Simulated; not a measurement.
## Spin–orbit splittings in SbAs

```yaml
crystal:
  lattice:
    - [2.01275, 1.16206, 3.61233]
    - [-2.01275, 1.16206, 3.61233]
    - [0.00000, -2.32412, 3.61233]
  atoms:
    - { symbol: Sb, position: [0.50000, 0.50000, 0.50000] }
    - { symbol: As, position: [0.00000, 0.00000, 0.00000] }
```

Atom numbers follow the list: Sb1, As2.

The conventional cell has a = 4.025 Å, b = 4.025 Å, c = 10.837 Å, α = 90.00°, β = 90.00°, γ = 120.00°. Around Sb (atom 1) lie 6 As at 2.94 Å. Around As (atom 2) lie 6 Sb at 2.94 Å.

The cell comes from COD entry 9001315, which wasn't checked; take it as a given geometry.

All numbers are computed: DFT, PBE, all-electron LAPW, scalar-relativistic; DFT, PBE, all-electron LAPW, Dirac equation with spin-orbit coupling.

Numerical set-up: a Γ-centred 10×10×10 k mesh, Fermi–Dirac smearing of 0.05 eV, basis error target 0.5 meV/atom, no spin polarisation.

Levels between -6 and 4 eV, each run counted from its own valence-band top where it has a gap, else its Fermi level. Scalar levels are listed once for both spins; with the coupling every spinor state is counted. Levels near the edges of the range can cross them.

Problem. At Γ (0.000, 0.000, 0.000) the scalar-relativistic levels are -5.17, -2.45, -1.28 (×2), 3.55 (×2), 3.99. What are they with spin–orbit coupling?

Solution. -5.15 (×2), -2.52 (×2), -1.40 (×2), -1.11 (×2), 3.13 (×2), 3.81 (×2).

Timing: of two timed runs behind this (inputs of 2 atoms), the shorter needed 70 s of wall time and the longer 3.5 min, on one thread (processor not recorded). The program was a development build.
